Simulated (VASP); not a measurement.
Input of a VASP 6.6.1 run:

The input INCAR:

```
PREC = Accurate
ENCUT = 520
EDIFF = 1E-6
ISMEAR = 0
SIGMA = 0.1
LREAL = Auto
LASPH = True
NELM = 60
ALGO = Normal
ISIF = 2
LWAVE = False
LCHARG = True
GGA = PE
LELF = True
LVHAR = True
ISYM = 0
NBANDS = 51
```

KPOINTS

```
Automatic mesh
0
Gamma
  2 2 2
  0.5 0.5 0.5
```

POSCAR

```
Li2S
1.0
    5.7080000000     -2.8540000000      2.8540000000
    2.8540000000     -5.7080000000     -2.8540000000
    5.7080000000      2.8540000000     -2.8540000000
Li S
12 6
Direct
    0.4583333333      0.3333333333      0.6250000000
    0.9583333333      0.3333333333      0.1250000000
    0.1250000000      1.0000000000      0.6250000000
    0.6250000000      0.0000000000      0.1250000000
    0.7916666667      0.6666666667      0.6250000000
    0.2916666667      0.6666666667      0.1250000000
    0.0416666667      0.6666666667      0.8750000000
    0.5416666667      0.6666666667      0.3750000000
    0.7083333333      0.3333333333      0.8750000000
    0.2083333333      0.3333333333      0.3750000000
    0.3750000000      0.0000000000      0.8750000000
    0.8750000000      0.0000000000      0.3750000000
    0.1666666667      0.6666666667      0.5000000000
    0.6666666667      0.6666666667      0.0000000000
    0.8333333333      0.3333333333      0.5000000000
    0.3333333333      0.3333333333      0.0000000000
    0.5000000000      0.0000000000      0.5000000000
    0.0000000000      0.0000000000      0.0000000000
```

Potentials or basis: VASP PAW PBE potentials, release 64 (Li_sv, S).

Command:

```bash
$ cat potpaw_PBE.64/Li_sv/POTCAR potpaw_PBE.64/S/POTCAR > POTCAR
$ mpirun -np 1 vasp_std > vasp.out
```

Task: Estimate the band gap on the k mesh.

Result: 4.17 eV.

 A k mesh can miss the band edges.

Time and hardware: the PBE single point behind this (18 atoms in its input) took 2.4 min of wall time on one MPI rank of Intel Xeon Platinum 8559C (Emerald Rapids). The host was shared, so the time is rough.
